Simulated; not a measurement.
# Ni: the effect of functional

Crystal: Ni.

```
CELL_PARAMETERS angstrom
0.00000 1.71409 1.71409
1.71409 0.00000 1.71409
1.71409 1.71409 0.00000
ATOMIC_POSITIONS crystal
Ni 0.00000 0.00000 0.00000
```

The cell isn't the ideal one: volume scaled by 0.96.

Alike in all runs:

* Program: an electronic-structure code
* Task: single point
* Potentials or basis: all-electron LAPW, scalar-relativistic
* Cutoff: 330 eV (chosen from the basis error)
* Basis error allowed: 0.001 eV/atom
* k mesh: 13 × 13 × 13
* Occupations: fermi-dirac, width 0.05 eV
* Spin: collinear spin, ferromagnetic start
* Starting moments: [1.0] μB

| functional | pressure (GPa) | moment (μB) |
| --- | --- | --- |
| LDA | -1.0 | 0.62 |
| PBEsol | 7.5 | 0.63 |
| r2SCAN | ? | ? |

Q: What does the run with functional r2SCAN give?

A: Pressure 9.9 GPa; moment 0.68 μB.

Wall time of the runs: PBEsol single point, 6.8 s; LDA single point, 7.6 s; r2SCAN single point, 15 s. They ran on 2 threads of Intel Xeon Platinum 8488C (Sapphire Rapids). Each time covers all that its run computed. The hosts were shared, and the program was a development build.
